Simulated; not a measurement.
# NbRu: the effect of target pressure

Crystal: NbRu.

```xyz
2
Lattice="3.1840 0.0000 0.0000 0.0000 3.1840 0.0000 0.0000 0.0000 3.1840" Properties=species:S:1:pos:R:3 pbc="T T T"
Ru    1.5920    1.5920    1.5920
Nb    0.0000    0.0000    0.0000
```

Alike in all runs:

| Quantity | Value |
| --- | --- |
| Program | unnamed code |
| Task | relaxation of cell and atoms |
| Functional | PBEsol |
| Potentials or basis | built-in PAW |
| Cutoff | 420 eV (not typed: the program's choice for these potentials) |
| k mesh | 8 × 8 × 8 |
| Occupations | fermi-dirac, width 0.05 eV |
| Spin | no spin polarisation |

Each run relaxes the cell or the atoms first.

```csv
target pressure,relaxed volume (Å³/atom)
0 GPa,15.48
2 GPa,15.36
5 GPa,15.19
10 GPa,14.92
20 GPa,?
30 GPa,14.05
```

Task: What does the run with target pressure 20 GPa give?

Result: Relaxed volume 14.45 Å³/atom.

Worked out: In Murnaghan's law V^(-B') rises as a straight line in P. The other rows fit best with B' = 4.1, V0 = 15.48 Å³/atom and B0 = 252 GPa, which gives 14.45 Å³/atom at 20 GPa, against the run's 14.45.

Caveats: the plane-wave basis is chosen anew once the cell has moved, so the energies of steps on either side of that aren't comparable; the PAW data sets come from PBE, with cores solved anew for the run's functional, which leaves a small shift of forces and pressure.

Cost: 6 timed runs behind this (PBEsol cell relaxation; inputs of 2 atoms) took 3.4 to 4.8 s of wall time each (median 3.8 s), on 2 threads of AMD EPYC 7R13 (Zen 3). Launch command: `dft run input.yaml --threads 2 --pin off --max-ram 5632MiB --backend cpu --events-out ev --progress --plain --runs-dir out`. The hosts were shared, and the program was a development build.
